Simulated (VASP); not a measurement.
Crystal: InTe.

```
Te In
1.0
     0.00000    3.08000    3.08000
     3.08000    0.00000    3.08000
     3.08000    3.08000    0.00000
Te In
1 1
Direct
  0.50000 0.50000 0.50000
  0.00000 0.00000 0.00000
```

* Program: VASP 6.6.1
* Task: relaxation of cell and atoms
* Functional: PW91
* Potentials or basis: VASP PAW PBE potentials, release 64 (Te, In_d)
* Cutoff: 600 eV
* k mesh: 8 × 8 × 8
* Occupations: fermi-dirac, width 0.05 eV
* Spin: no spin polarisation

At the start: pressure 3.1 GPa; volume 29.22 Å³/atom.

Where does the relaxation end?

Over 3 steps the energy falls by 17.7 meV/atom and the volume is 31.17 Å³/atom (+6.7 %); space group Fm-3m (No. 225, to 0.05 Å).

Step by step:
```tsv
step	energy change (eV)	largest force (eV/Å)	pressure (GPa)	volume (Å³)
1	0.0000	0.0000	3.08	58.44
2	-0.0335	0.0000	-0.62	63.32
3	-0.0353	0.0000	-0.04	62.33
```

Final structure:
```cif
data_structure
_symmetry_space_group_name_H-M 'P 1'
_symmetry_Int_Tables_number 1
_cell_length_a 4.4505
_cell_length_b 4.4505
_cell_length_c 4.4505
_cell_angle_alpha 60.000
_cell_angle_beta 60.000
_cell_angle_gamma 60.000
_cell_volume 62.33
loop_
_atom_site_label
_atom_site_type_symbol
_atom_site_fract_x
_atom_site_fract_y
_atom_site_fract_z
_atom_site_occupancy
Te1 Te 0.50000 0.50000 0.50000 1
In1 In 0.00000 0.00000 0.00000 1
```

Caveat: the PAW data sets were made with another functional, which shifts forces and pressure a little.

The PW91 cell relaxation behind this (2 atoms in its input) needed 2 min on one MPI rank of AMD EPYC 7R43 (Zen 3). The command was `mpirun -np 1 vasp_std > vasp.out`. The host was shared, so the time is rough.
